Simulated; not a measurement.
## CoF$_{2}$: from the end of a run back to its start

CoF$_{2}$ is taken as an experimental structure (space group P4_2/mnm), 6 atoms in the cell. Source: COD entry 2100987, which need not be the ambient phase.

```
CELL_PARAMETERS angstrom
4.69500 0.00000 0.00000
0.00000 4.69500 0.00000
0.00000 0.00000 3.18170
ATOMIC_POSITIONS crystal
Co 0.00000 0.00000 0.00000
Co 0.50000 0.50000 0.50000
F 0.30341 0.30341 0.00000
F 0.19659 0.80341 0.50000
F 0.69659 0.69659 0.00000
F 0.80341 0.19659 0.50000
```

Atoms are numbered from 1 in the order listed.

Computed with DFT, LDA+U, PAW, plane waves, scalar-relativistic in a development build ahead of 0.2.0.

- Hubbard term (Dudarev form): U − J = 2.6 eV on Co d, on Löwdin-orthonormalised all-electron atomic orbitals
- Plane-wave cutoff: 420 eV
- k-point mesh: 5×5×7 (Γ-centred)
- Occupations: Fermi–Dirac smearing, 0.05 eV
- Valence electrons: 62

Moments by site are taken inside atomic spheres; the rest lies between them.

A static U favours moments and orbital order; the result depends on U and need not be the measured state.

Plain SCF: the run stops at the first self-consistent solution. By default the program goes on after convergence only on a hint of a lower state. With a search on, the program may also reshape the start on open shells. Ends within 0.2 meV/atom and 0.1 μB count as one state.

One run gave this history:

```tsv
iteration	Harris–Foulkes energy + 13332 (eV)	largest residual (eV)	M (μB)	absolute moment (μB)
1	0.6320	3.12e+02	1.55	1.59
2	34.8852	7.46e+00	6.00	6.00
3	37.1866	1.97e+00	6.00	6.00
4	35.9932	1.18e+00	6.00	6.00
5	35.7331	1.86e-01	6.00	6.02
6	34.9428	1.75e-01	6.00	6.03
7	34.5128	1.69e-02	6.00	6.03
9	34.5032	9.39e-04	6.00	6.02
10	34.5032	1.58e-04	6.00	6.02
11	34.5032	7.73e-05	6.00	6.02
12	34.5032	5.41e-06	6.00	6.02
13	34.5032	2.19e-06	6.00	6.02
14	34.5032	2.83e-07	6.00	6.02
15	34.5032	2.09e-08	6.00	6.02
```

It ended ferromagnetic, site moments Co1 2.58, Co2 2.58 μB, total 6.00 μB per cell, a gap of 2.01 eV on the k-mesh.

Problem. These set-ups ended in different states. Which one gave the run above?
A. a moment on one site alone, plain SCF [Co2 3.00 μB]
B. opposed moments +-, default search for lower states [Co1 3.00, Co2 -3.00 μB]
C. parallel moments, default search for lower states [Co1 3.00, Co2 3.00 μB]
D. parallel moments scaled by 0.1, plain SCF [Co1 0.30, Co2 0.30 μB]

Solution. C. The others ended as follows, with energies against this run: “parallel moments scaled by 0.1, plain SCF” ferromagnetic, +342 meV/atom; “opposed moments +-, default search for lower states” antiferromagnetic, -7.9 meV/atom; “a moment on one site alone, plain SCF” antiferromagnetic, +8.4 meV/atom.

Timing: 4 timed runs behind this (inputs of 6 atoms) took 8.2 to 41 s of wall time each, on 2 threads (processor not recorded).
